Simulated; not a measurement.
# V2H: do energies and stresses tell the same story?

Method: DFT PBEsol, scalar-relativistic, plane waves, PAW.

Cutoff 420 eV; k points 18×18×10 on the computed 3-atom cell (Γ-centred); Gaussian smearing, width 0.10 eV; no spin polarisation.

Relaxed cell: C2/m, a = 4.379 Å, b = 2.919 Å, c = 4.404 Å, α = 90.00°, β = 97.29°, γ = 90.00°, 3 atoms in the primitive cell. Whether it is the stable form of this composition wasn't checked.

Energies at zero smearing and pressures from the stress tensor, at volumes with shape and atoms relaxed:
```json
{"V (Å³/atom)": "8.749", "E − E(first) (meV/atom)": "0.00", "P (GPa)": "14.35"}
{"V (Å³/atom)": "9.029", "E − E(first) (meV/atom)": "-18.03", "P (GPa)": "6.64"}
{"V (Å³/atom)": "9.308", "E − E(first) (meV/atom)": "-23.58", "P (GPa)": "0.00"}
{"V (Å³/atom)": "9.587", "E − E(first) (meV/atom)": "-18.40", "P (GPa)": "-5.70"}
{"V (Å³/atom)": "9.866", "E − E(first) (meV/atom)": "-4.00", "P (GPa)": "-10.61"}
```

Task: Check P = −dE/dV between neighbouring volumes, and get the bulk modulus from the pressures alone.

Result: With 1 eV/Å³ = 160.2 GPa:
| middle V (Å³/atom) | −ΔE/ΔV (GPa) | mean P (GPa) |
| --- | --- | --- |
| 8.889 | 10.343 | 10.494 |
| 9.168 | 3.184 | 3.321 |
| 9.447 | -2.971 | -2.851 |
| 9.727 | -8.259 | -8.157 |

The two differ by 0.15 GPa at most. The mean of two end pressures misses the average over a step by about ΔV² P″/12, up to 0.10 GPa here; with that taken off 0.06 GPa remains. The stress is the derivative of the free energy, not of the energy at zero smearing, and with free energies 0.00 GPa remains. Around V = 9.308 Å³/atom, the two neighbours give B = −V ΔP/ΔV = 9.308 × 12.34 / 0.558 = 205.7 GPa, against B0 = 204.9 GPa from the Birch–Murnaghan fit of the energies.

A ferromagnetic start lost its moments in a first run, so spin was left out; other magnetic orders weren't tried.

Wall-clock times with 3 atoms in the input, where recorded: PBEsol cell relaxation, 98 s on one thread of Arm Neoverse V2; PBEsol fixed-volume relaxation (4 runs), 98 s to 2 min each on one thread of Arm Neoverse V1; PBEsol single point, 1.8 min on one thread of Arm Neoverse V1. Launch command: `dft run input.yaml --threads 1 --pin off --max-ram 2560MiB --backend cpu --events-out ev --progress --plain --runs-dir out`. This isn't a like-for-like benchmark. The hosts were shared, so the times are rough. The program was a development build.
